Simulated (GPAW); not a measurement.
# CsBi2 (Fd-3m) in GPAW: equation of state with r2SCAN

Aim: the equation of state of CsBi2 with r2SCAN.

Everything below comes from runs of GPAW 26.7.0. Logs are shortened: lines on timing, memory, paths and dates and some standing lists are left out, and cuts for length are marked. The log counts tension as positive stress, the text compression.

### Step 1. Starting point

Symmetry: Fd-3m, No. 227, cubic system. The conventional cell has a = 9.759 Å, b = 9.759 Å, c = 9.759 Å, α = 90.00°, β = 90.00°, γ = 90.00°. Bi (site symmetry -3m) has 6 Bi at 3.45 Å as nearest neighbours. Cs (site symmetry -43m) is surrounded by 12 Bi at 4.05 Å and 4 Cs at 4.23 Å.

The cell comes from a database or a generator and needn't be the stable form of this composition.

### Step 2. Equation of state, r2SCAN

run.py

```python
from ase.eos import EquationOfState
from ase.io import Trajectory, read
from ase.units import GPa
from gpaw import GPAW, PW

atoms = read('POSCAR')

traj = Trajectory('eos.traj', 'w')
volumes, energies = [], []
for x in [0.94, 0.96, 0.98, 1.0, 1.02, 1.04, 1.06]:
    a = atoms.copy()
    a.set_cell(atoms.cell * x**(1 / 3), scale_atoms=True)
    calc = GPAW(mode=PW(600),
                xc='MGGA_X_R2SCAN+MGGA_C_R2SCAN',
                kpts={'size': (4, 4, 4), 'gamma': True},
                occupations={'name': 'fermi-dirac', 'width': 0.05},
                nbands=59,
                convergence={'density': 1e-05, 'energy': 1e-05},
                maxiter=150,
                txt=f'eos-{x:.2f}.txt')
    a.calc = calc
    energies.append(a.get_potential_energy(force_consistent=True))
    volumes.append(a.get_volume())
    p = -a.get_stress()[:3].mean() / GPa
    calc.write(f'eos-{x:.2f}.gpw')
    traj.write(a)
    print(f'{x:.2f} {volumes[-1]:10.4f} A^3 {energies[-1]:14.6f} eV {p:9.3f} GPa', flush=True)

v0, e0, B = EquationOfState(volumes, energies, eos='birchmurnaghan').fit()
print(f'V0 = {v0:.4f} A^3, E0 = {e0:.6f} eV, B0 = {B / GPa:.2f} GPa')
```

POSCAR

```
CsBi2
1.0
    0.0000000000      4.8795882470      4.8795882470
    4.8795882470      0.0000000000      4.8795882470
    4.8795882470      4.8795882470      0.0000000000
Bi Cs
4 2
Direct
    0.6250000000      0.1250000000      0.6250000000
    0.6250000000      0.6250000000      0.1250000000
    0.6250000000      0.6250000000      0.6250000000
    0.1250000000      0.6250000000      0.6250000000
    0.2500000000      0.2500000000      0.2500000000
    0.0000000000      0.0000000000      0.0000000000
```

Potentials or basis: GPAW PAW data sets (gpaw-data 1.2.1), pw.

Run with:

```bash
$ OMP_NUM_THREADS=1 python run.py
```

What it wrote:

```text
__  _  _
 | _ |_)|_||  |
 |__||  | ||/\| - 26.7.0

Input parameters:
  mode=PW(ecut=600.0),
  convergence={'density': 1e-05, 'energy': 1e-05},
  kpts=MonkhorstPack(size=(4, 4, 4), gamma=True),
  maxiter=150,
  nbands=59,
  occupations=Occupations(name='fermi-dirac', width=0.05),
  xc=XC(name='MGGA_X_R2SCAN+MGGA_C_R2SCAN')

Diagonalizing LCAO Hamiltonian
Converting LCAO to pw mode

                          Bi
                  Bi
                    Bi

                        Bi

               Cs

       Cs

Atoms  # Å, Bohr magnetons
|   | symbol |        x |        y |        z |    initial magnetic moments |
|---|--------|----------|----------|----------|-----------------------------|
| 0 |     Bi | 3.584983 | 5.974971 | 3.584983 | ( 0.0000,  0.0000,  0.0000) |
| 1 |     Bi | 3.584983 | 3.584983 | 5.974971 | ( 0.0000,  0.0000,  0.0000) |
| 2 |     Bi | 5.974971 | 5.974971 | 5.974971 | ( 0.0000,  0.0000,  0.0000) |
| 3 |     Bi | 5.974971 | 3.584983 | 3.584983 | ( 0.0000,  0.0000,  0.0000) |
| 4 |     Cs | 2.389988 | 2.389988 | 2.389988 | ( 0.0000,  0.0000,  0.0000) |
| 5 |     Cs | 0.000000 | 0.000000 | 0.000000 | ( 0.0000,  0.0000,  0.0000) |

Unit cell  # Å
| periodic |        x |        y |        z |  lengths |    angles |
|----------|----------|----------|----------|----------|-----------|
|      yes | 0.000000 | 4.779977 | 4.779977 | 6.759908 | 60.000000 |
|      yes | 4.779977 | 0.000000 | 4.779977 | 6.759908 | 60.000000 |
|      yes | 4.779977 | 4.779977 | 0.000000 | 6.759908 | 60.000000 |

Number of symmetries: 24
Symmetry operations  # r_c * U_cc + t_c -> r_c
|    | kind |            matrix            |
|----|------|------------------------------|
|  0 |  E   |  1, 0, 0,  0, 1, 0,  0, 0, 1 |
|  1 |  σ   |  1, 0, 0,  0, 0, 1,  0, 1, 0 |
|  2 |  σ   |  1, 0,-1,  0, 1,-1,  0, 0,-1 |
|  3 |  C3  |  1, 0,-1,  0, 0,-1,  0, 1,-1 |
|  4 |  C3  |  1,-1, 0,  0,-1, 1,  0,-1, 0 |
|  5 |  σ   |  1,-1, 0,  0,-1, 0,  0,-1, 1 |
|  6 |  σ   |  0, 1, 0,  1, 0, 0,  0, 0, 1 |
|  7 |  C3  |  0, 1, 0,  0, 0, 1,  1, 0, 0 |
|  8 |  C2  |  0, 1,-1,  1, 0,-1,  0, 0,-1 |
|  9 |  S4  |  0, 1,-1,  0, 0,-1,  1, 0,-1 |
| 10 |  C3  |  0, 0, 1,  1, 0, 0,  0, 1, 0 |
| 11 |  σ   |  0, 0, 1,  0, 1, 0,  1, 0, 0 |
| 12 |  S4  |  0, 0,-1,  1, 0,-1,  0, 1,-1 |
| 13 |  C3  |  0, 0,-1,  0, 1,-1,  1, 0,-1 |
| 14 |  S4  |  0,-1, 1,  1,-1, 0,  0,-1, 0 |
| 15 |  C2  |  0,-1, 1,  0,-1, 0,  1,-1, 0 |
| 16 |  C3  |  0,-1, 0,  1,-1, 0,  0,-1, 1 |
| 17 |  S4  |  0,-1, 0,  0,-1, 1,  1,-1, 0 |
| 18 |  S4  | -1, 1, 0, -1, 0, 1, -1, 0, 0 |
| 19 |  C3  | -1, 1, 0, -1, 0, 0, -1, 0, 1 |
| 20 |  C3  | -1, 0, 1, -1, 1, 0, -1, 0, 0 |
| 21 |  S4  | -1, 0, 1, -1, 0, 0, -1, 1, 0 |
| 22 |  σ   | -1, 0, 0, -1, 1, 0, -1, 0, 1 |
| 23 |  C2  | -1, 0, 0, -1, 0, 1, -1, 1, 0 |

BZ-sampling:
  Number of BZ points: 64
  Number of IBZ points: 8

  Monkhorst-Pack size: [4, 4, 4]
  Monkhorst-Pack shift: [0.125, 0.125, 0.125]

K-points  # in reciprocal-cell coordinates
|   |                                coordinates |     weight |
|---|--------------------------------------------|------------|
| 0 | (  0.00000000,   0.00000000,   0.00000000) | 0.01562500 |
| 1 | (  0.25000000,   0.25000000,   0.00000000) | 0.09375000 |
| 2 | (  0.25000000,   0.25000000,   0.25000000) | 0.12500000 |
| 3 | (  0.50000000,   0.25000000,  -0.25000000) | 0.09375000 |
| 4 | (  0.50000000,   0.25000000,   0.25000000) | 0.18750000 |
| 5 | (  0.50000000,   0.50000000,   0.00000000) | 0.04687500 |
| 6 | (  0.50000000,   0.50000000,   0.25000000) | 0.37500000 |
| 7 | (  0.50000000,   0.50000000,   0.50000000) | 0.06250000 |

Plane wave coefficients: 7391
Cutoff: 600.0 eV

Spin-components: 1 (collinear spins)
Bands:           59
Projectors:      34
Spin-degeneracy: 2
Datatype:        complex128

Parallelization:
  kpt:    1
  domain: 1
  band:   1

Density:
  Valence electrons: 78.0
  Components: 1
  Grid points: [40 40 40]
  Charge: 0.0  # |e|

Potential:
  Grid points: [40 40 40]

species:
  Bi:
    name:    Bismuth
    Z:       83.0
    valence: 15
    core:    68
    charge:  0.0  # [|e|]
    compensation charges:
      type: gauss
      rc: 0.38  # [Å]
      lmax: 2
    cutoffs:
      filter: 2.23  # [Å]
      core: 2.33  # [Å]
    projectors
    | kind |    occ | energy [eV] | rcut [Å] |
    |------|--------|-------------|----------|
    |   6s |  2.000 |     -14.385 |    1.286 |
    |   6p |  3.000 |      -4.580 |    1.275 |
    |   5d | 10.000 |     -27.119 |    1.349 |
    |    s |        |      12.827 |    1.286 |
    |    p |        |      22.631 |    1.275 |
    |    d |        |       0.093 |    1.349 |

    Using partial waves for Bi as LCAO basis

  Cs:
    name:    Caesium
    Z:       55.0
    valence: 9
    core:    46
    charge:  0.0  # [|e|]
    compensation charges:
      type: gauss
      rc: 0.33  # [Å]
      lmax: 2
    cutoffs:
      filter: 2.06  # [Å]
      core: 2.51  # [Å]
    projectors
    | kind |    occ | energy [eV] | rcut [Å] |
    |------|--------|-------------|----------|
    |   5s |  2.000 |     -26.706 |    1.164 |
    |   6s |  1.000 |      -2.085 |    1.164 |
    |   5p |  6.000 |     -13.523 |    1.058 |
    |    p |        |      13.688 |    1.058 |
    |    d |        |       0.000 |    1.058 |

    Using partial waves for Cs as LCAO basis

Reference energy: -2762993.684782  # eV

eigensolver:
  PPCG
  Converge bands: occupied
  niter=2

density mixing:
  MSR1-Mixer
  Pratt-step length: 0.05
  Maximum mixing coefficient: 0.75
  Old densities: 10
  SVD Regularization: 0.005
  Good broyden scale: 1.0
  Trust region scale: 1.0
  Backstep threshold: 4.0
  History deletion threshold: 6.0
  Fourier metric: weight=20.0, sigma=0.015

occupation numbers:
  Fermi-Dirac:
    width: 0.0500  # eV

poisson solver:
  ecut: 4800.0  # eV

xc functional:
  name: MGGA_X_R2SCAN+MGGA_C_R2SCAN with 2 nearest neighbor stencil

convergence criteria:
- Maximum integral of absolute [dens]ity change: 1e-05 electrons / valence electron
- Maximum [total energy] change in last 3 cyles: 1e-05 eV / valence electron
- Maximum integral of absolute [eigenst]ate change: 4e-08 eV^2 / valence electron
maximum number of iterations: 150

SCF iterations
|iter     | |      energy | eigst |  dens |
|---------|-|-------------|-------|-------|
|iter:   1| | -136.692637 | +0.15 |       |
|iter:   2| | -121.788547 | -1.56 | -1.55 |
|iter:   3| | -121.623454 | -2.52 | -1.63 |
|iter:   4| | -121.680314 | -2.73 | -1.74 |
|iter:   5| | -121.626460 | -3.11 | -1.83 |
|iter:   6| | -121.623019 | -3.72 | -2.09 |
|iter:   7| | -121.616622 | -3.84 | -2.24 |
|iter:   8| | -121.616496 | -5.17 | -2.63 |
|iter:   9| | -121.615628 | -5.15 | -2.75 |
|iter:  10| | -121.615526 | -5.55 | -3.19 |
|iter:  11| | -121.615530c| -6.59 | -3.94 |
|iter:  12| | -121.615530c| -8.08c| -4.68 |
|iter:  13| | -121.615531c| -7.64c| -5.03c|

Converged in 13 steps
Energy contributions relative to reference atoms: (reference = -2762993.684782)

Energy contributions:
  Kinetic:          60.880465
  Coulomb:         -50.854894
  Zero:             -6.394569
  External:          0.000000
  Xc:             -125.208938
  Entropy:          -0.075190
  Spinorbit:         0.000000
  ----------------------------
  Free energy:    -121.653126
  Extrapolated:   -121.615531

dipole moment: (-69.264884, -69.264884, -69.264884)  # |e|*Ang

Fermi level: 6.289
Eigenvalues  # (at kpt = [0.000, 0.000, 0.000])
| band index |      eig [eV] | occ [0-2] |
|------------|---------------|-----------|
|          0 |       -16.894 |     2.000 |
|        ... |               |           |
|         30 |        -2.688 |     2.000 |
|         31 |        -2.688 |     2.000 |
|         32 |         1.427 |     2.000 |
|         33 |         3.704 |     2.000 |
|         34 |         3.704 |     2.000 |
|         35 |         3.704 |     2.000 |
[... 8 lines left out ...]
|         44 |        10.937 |     0.000 |
|         45 |        11.176 |     0.000 |
|        ... |               |           |
|         58 |        15.202 |     0.000 |

No gap
No difference between direct/indirect transitions

Stress tensor  # eV/Ang^3
|         x |         y |         z |
|-----------|-----------|-----------|
| -0.016041 |  0.000000 |  0.000000 |
|  0.000000 | -0.016041 |  0.000000 |
|  0.000000 |  0.000000 | -0.016041 |

# Writing to eos-0.94.gpw (mode='')
```

Run time: 37 min. Hardware: 1 thread of Arm Neoverse V1, shared host; peak memory 1.6 GiB.

What came out:

```
Equilibrium volume : 39.22 Å³/atom (rough: see the caveat)
Bulk modulus       : 29 GPa (rough)
```

Energy against volume, from the lowest point:
```tsv
volume (Å³/atom)	energy (meV/atom)
36.405	21.04
37.179	10.57
37.954	3.82
38.728	0.41
39.503	0.00
40.277	2.28
41.052	6.97
```

Caveat: the PAW data sets were made with another functional, which shifts forces and pressure a little; spin-orbit coupling is left out, which moves the levels of the heavy elements.
